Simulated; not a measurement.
# Band structure of Fe$_{3}$Si

```
CELL_PARAMETERS angstrom
0.00000 2.81369 2.81369
2.81369 0.00000 2.81369
2.81369 2.81369 0.00000
ATOMIC_POSITIONS crystal
Fe 0.75000 0.75000 0.75000
Fe 0.25000 0.25000 0.25000
Fe 0.50000 0.50000 0.50000
Si 0.00000 0.00000 0.00000
```

Atoms are numbered in the order listed.

The conventional cell has a = 5.627 Å, b = 5.627 Å, c = 5.627 Å, α = 90.00°, β = 90.00°, γ = 90.00°. Fe (atom 1) has 4 Si at 2.44 Å and 4 Fe at 2.44 Å as nearest neighbours. Around Fe (atom 3) lie 8 Fe at 2.44 Å. Si (atom 4) has 8 Fe at 2.44 Å as nearest neighbours.

Structure from Materials Project entry mp-2199 (possibly hypothetical), not relaxed further.

The magnetic state is the one reached from the start moments; no search over orders was made, so it needn't be the ground state.

Level of theory: DFT, r2SCAN, all-electron LAPW, scalar-relativistic.

Sampling and basis: a Γ-centred 11×11×11 k mesh, Fermi–Dirac smearing of 0.08 eV, basis error target 0.5 meV/atom, spin-polarised from start moments Fe1 3, Fe2 3, Fe3 3 μB, ending with a cell moment of 6.61 μB.

Points in fractions of the reciprocal vectors of this cell: Γ (0, 0, 0), X (0.5, 0, 0.5), U (0.625, 0.25, 0.625), K (0.375, 0.375, 0.75), L (0.5, 0.5, 0.5), W (0.5, 0.25, 0.75). The path joins them by straight lines in the order Γ–X–U–K–Γ–L–W–X; legs that retrace an earlier one aren't tabulated. Energies are in eV from the Fermi level.

Q: Metal or insulator at this level of theory?

A: No gap opens: metallic or semimetallic.

Q: Tabulate bands 23 to 30 of the spin-down channel, counted from the lowest band of the run, along the path.

A: 
| k (1/Å) | point | band 23 | band 24 | band 25 | band 26 | band 27 | band 28 | band 29 | band 30 |
| --- | --- | --- | --- | --- | --- | --- | --- | --- | --- |
| 0.00 | Γ | -1.65 | -1.65 | -1.65 | 0.96 | 0.96 | 0.96 | 2.33 | 2.33 |
| 0.16 |  | -1.75 | -1.64 | -1.64 | 0.84 | 0.84 | 0.90 | 2.31 | 2.33 |
| 0.32 |  | -2.04 | -1.62 | -1.62 | 0.57 | 0.57 | 0.80 | 2.23 | 2.32 |
| 0.48 |  | -2.29 | -1.58 | -1.58 | 0.26 | 0.26 | 0.74 | 2.09 | 2.10 |
| 0.64 |  | -1.93 | -1.55 | -1.55 | 0.01 | 0.01 | 0.77 | 1.74 | 1.95 |
| 0.80 |  | -1.53 | -1.53 | -1.52 | -0.13 | -0.13 | 0.85 | 1.34 | 1.78 |
| 0.96 |  | -1.53 | -1.53 | -1.14 | -0.17 | -0.17 | 0.96 | 0.96 | 1.63 |
| 1.12 | X | -1.54 | -1.54 | -0.96 | -0.16 | -0.16 | 0.79 | 1.02 | 1.56 |
| 1.17 |  | -1.54 | -1.53 | -0.95 | -0.18 | -0.17 | 0.82 | 0.99 | 1.56 |
| 1.23 |  | -1.56 | -1.51 | -0.93 | -0.24 | -0.19 | 0.90 | 0.91 | 1.55 |
| 1.29 |  | -1.58 | -1.48 | -0.89 | -0.32 | -0.23 | 0.80 | 1.01 | 1.54 |
| 1.34 |  | -1.61 | -1.44 | -0.84 | -0.42 | -0.28 | 0.67 | 1.15 | 1.53 |
| 1.40 |  | -1.64 | -1.38 | -0.78 | -0.53 | -0.32 | 0.52 | 1.31 | 1.51 |
| 1.45 |  | -1.67 | -1.33 | -0.71 | -0.63 | -0.37 | 0.37 | 1.46 | 1.48 |
| 1.51 | U | -1.70 | -1.28 | -0.75 | -0.63 | -0.40 | 0.23 | 1.45 | 1.62 |
| 1.61 |  | -1.66 | -1.27 | -0.79 | -0.59 | -0.43 | 0.18 | 1.43 | 1.69 |
| 1.71 |  | -1.63 | -1.27 | -0.81 | -0.57 | -0.48 | 0.19 | 1.42 | 1.61 |
| 1.80 |  | -1.64 | -1.28 | -0.79 | -0.56 | -0.53 | 0.21 | 1.42 | 1.53 |
| 1.90 |  | -1.64 | -1.28 | -0.79 | -0.56 | -0.53 | 0.21 | 1.42 | 1.53 |
| 2.00 |  | -1.63 | -1.27 | -0.81 | -0.57 | -0.48 | 0.19 | 1.42 | 1.61 |
| 2.10 |  | -1.66 | -1.27 | -0.79 | -0.59 | -0.43 | 0.18 | 1.43 | 1.69 |
| 2.20 | K | -1.70 | -1.28 | -0.75 | -0.63 | -0.40 | 0.23 | 1.45 | 1.62 |
| 2.36 |  | -1.33 | -1.25 | -1.09 | -0.46 | -0.37 | -0.04 | 1.41 | 1.89 |
| 2.53 |  | -1.55 | -1.45 | -1.19 | -0.46 | -0.08 | 0.09 | 1.61 | 1.94 |
| 2.70 |  | -1.81 | -1.80 | -1.29 | -0.30 | 0.23 | 0.33 | 1.98 | 1.98 |
| 2.87 |  | -2.09 | -1.76 | -1.48 | 0.06 | 0.47 | 0.51 | 2.12 | 2.17 |
| 3.04 |  | -1.95 | -1.71 | -1.59 | 0.48 | 0.61 | 0.75 | 2.25 | 2.25 |
| 3.21 |  | -1.74 | -1.67 | -1.64 | 0.83 | 0.83 | 0.90 | 2.31 | 2.32 |
| 3.38 | Γ | -1.65 | -1.65 | -1.65 | 0.96 | 0.96 | 0.96 | 2.33 | 2.33 |
| 3.52 |  | -1.70 | -1.66 | -1.66 | 0.85 | 0.90 | 0.90 | 2.32 | 2.32 |
| 3.66 |  | -1.84 | -1.67 | -1.67 | 0.61 | 0.76 | 0.76 | 2.27 | 2.27 |
| 3.79 |  | -2.01 | -1.67 | -1.67 | 0.39 | 0.54 | 0.54 | 2.18 | 2.18 |
| 3.93 |  | -2.10 | -1.64 | -1.64 | 0.18 | 0.30 | 0.30 | 2.03 | 2.03 |
| 4.07 |  | -1.94 | -1.59 | -1.59 | -0.10 | 0.08 | 0.08 | 1.87 | 1.87 |
| 4.21 |  | -1.80 | -1.52 | -1.52 | -0.45 | -0.08 | -0.08 | 1.73 | 1.73 |
| 4.35 | L | -1.74 | -1.50 | -1.50 | -0.63 | -0.14 | -0.14 | 1.68 | 1.68 |
| 4.46 |  | -1.74 | -1.46 | -1.36 | -0.56 | -0.17 | -0.16 | 1.68 | 1.68 |
| 4.57 |  | -1.72 | -1.35 | -1.21 | -0.43 | -0.26 | -0.18 | 1.65 | 1.67 |
| 4.68 |  | -1.69 | -1.19 | -1.14 | -0.41 | -0.35 | -0.10 | 1.59 | 1.64 |
| 4.80 |  | -1.66 | -1.18 | -1.01 | -0.47 | -0.44 | 0.05 | 1.51 | 1.60 |
| 4.91 |  | -1.64 | -1.26 | -0.83 | -0.54 | -0.52 | 0.18 | 1.43 | 1.54 |
| 5.02 |  | -1.65 | -1.33 | -0.69 | -0.59 | -0.59 | 0.28 | 1.39 | 1.44 |
| 5.14 | W | -1.67 | -1.35 | -0.63 | -0.62 | -0.62 | 0.33 | 1.37 | 1.37 |
| 5.22 |  | -1.62 | -1.36 | -0.65 | -0.61 | -0.58 | 0.36 | 1.39 | 1.39 |
| 5.30 |  | -1.59 | -1.39 | -0.70 | -0.56 | -0.52 | 0.43 | 1.42 | 1.44 |
| 5.38 |  | -1.58 | -1.43 | -0.76 | -0.48 | -0.43 | 0.55 | 1.40 | 1.47 |
| 5.45 |  | -1.57 | -1.47 | -0.83 | -0.38 | -0.34 | 0.69 | 1.19 | 1.51 |
| 5.53 |  | -1.56 | -1.51 | -0.90 | -0.28 | -0.25 | 0.84 | 0.99 | 1.54 |
| 5.61 |  | -1.54 | -1.53 | -0.95 | -0.20 | -0.19 | 0.85 | 0.96 | 1.55 |
| 5.69 | X | -1.54 | -1.54 | -0.96 | -0.16 | -0.16 | 0.79 | 1.02 | 1.56 |

Timing: the run behind this (4 atoms in its input) took 2.1 min of wall time on one thread of AMD EPYC 9R45 (Zen 5), with a peak memory of 1.2 GiB. Launch command: `dft run input.yaml --threads 1 --pin off --max-ram 6144MiB --backend cpu --events-out ev --progress --plain --runs-dir out`. The host was shared with other jobs. The program was a development build.
